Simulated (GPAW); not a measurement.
**Ga in GPAW: the effect of functional**

Slab: Ga, a slab with vacuum.

```
CELL_PARAMETERS angstrom
2.98511 0.00000 0.00000
0.34371 2.96525 0.00000
0.00000 0.00000 24.92778
ATOMIC_POSITIONS crystal
Ga 0.50000 0.50000 0.30087
Ga 0.00000 0.00000 0.38052
Ga 0.50000 0.50000 0.46017
Ga 0.00000 0.00000 0.53983
Ga 0.50000 0.50000 0.61948
Ga 0.00000 0.00000 0.69913
```

The slab is cut from a database's or a generator's crystal, which needn't be the stable form of the element.

The cell isn't the ideal one: the (1 1 0) slab of Ga, cut from the database cell, not relaxed.

Alike in all runs:

```yaml
Program: GPAW 26.7.0
Task: relaxation of the atoms
Cutoff: 450 eV
Basis: pw
k_mesh: 9 × 9 × 1
Occupations: fermi-dirac, width 0.05 eV
Spin: no spin polarisation
```

Each run relaxes the cell or the atoms first.

```tsv
functional	potentials or basis	work function (eV)
LDA	the program's PAW data sets (release 1.2.1) made for this functional	4.50
PBE	GPAW PAW data sets (gpaw-data 1.2.1)	?
PBEsol	PAW data sets generated in the run's folder for this functional	4.26
RPBE	the program's PAW data sets (release 1.2.1) made for this functional	3.85
r2SCAN	GPAW PAW data sets (gpaw-data 1.2.1)	4.35
```

**Question.** What does the run with functional PBE give?

**Answer.** Work function 4.03 eV.

Caveats: the real-space grid changes only in steps as the cell moves.

Wall times with 6 atoms in the input: LDA relaxation, 7.6 min; PBEsol relaxation, 10 min; PBE relaxation, 15 min; RPBE relaxation, 17 min; r2SCAN relaxation, 29 min. They ran on one thread of Arm Neoverse V1. The times give a sense of scale, and aren't a controlled comparison. The hosts were shared with other jobs, which can slow a run.
